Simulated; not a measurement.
How far is PAW off for TiGa?

```
Ti Ga
1.0
     2.79596    0.00000    0.00000
     0.00000    2.79596    0.00000
     0.00000    0.00000    3.95289
Ti Ga
1 1
Direct
  0.50000 0.50000 0.50000
  0.00000 0.00000 0.00000
```

Atom numbers follow the list: Ti1, Ga2.

The conventional cell has a = 2.796 Å, b = 2.796 Å, c = 3.953 Å, α = 90.00°, β = 90.00°, γ = 90.00°. Ti (atom 1) has 8 Ga at 2.80 Å and 4 Ti at 2.80 Å as nearest neighbours. Ga (atom 2) is surrounded by 8 Ti at 2.80 Å and 4 Ga at 2.80 Å.

Structure from Materials Project entry mp-2767 (possibly hypothetical), not relaxed further.

Spin polarisation is left out, and whether a magnetic state lies lower isn't shown here.

All numbers are computed: DFT, r2SCAN, PAW with the program's default frozen-core files, scalar-relativistic; DFT, r2SCAN, all-electron PAW with datasets made for the crystal, scalar-relativistic; DFT, r2SCAN, all-electron LAPW, scalar-relativistic.

For PAW: a Γ-centred 15×15×10 k mesh, Fermi–Dirac smearing of 0.05 eV, cutoff 500 eV, no spin polarisation; the PAW files were made with PBE, and the program remakes their frozen cores for this functional. The crystal-made all-electron datasets (AE datasets) take a cutoff of 240 eV at this cell. LAPW targets a basis error of 0.25 meV/atom. The runs share mesh, smearing and spin set-up. Plane-wave (PAW) pressures include the program's estimate of the Pulay term.

Stress and pressure are positive in compression.

In a metal, gradients converge slowly with the k mesh: the values move by tens of per cent from one mesh to another, at times in sign, so only the comparison on one mesh counts.

Levels count from the Fermi level.

```tsv
quantity	PAW	AE datasets	LAPW
pressure (GPa)	-0.11	-0.11	-0.11
stress xx (GPa)	-0.14	-0.14	-0.14
stress zz (GPa)	-0.06	-0.04	-0.04
highest filled level at Γ (eV)	-0.620	-0.623	-0.623
lowest empty level at Γ (eV)	2.434	2.434	2.434
highest filled level at Z (eV)	-1.003	-1.004	-1.003
lowest empty level at Z (eV)	0.733	0.734	0.734
highest filled level at X (eV)	-0.456	-0.455	-0.455
lowest empty level at X (eV)	1.904	1.903	1.903
field gradient Vzz at Ti1 (10²¹ V/m²)	3.12	3.20	–
field gradient Vzz at Ga2 (10²¹ V/m²)	-8.67	-8.83	–
```

PAW's pressure differs from the LAPW value by about 0.01 GPa or less.

Timing: 3 timed runs behind this (inputs of 2 atoms) needed 28 to 66 s of wall time each, on one thread (processor not recorded). The program was a development build.
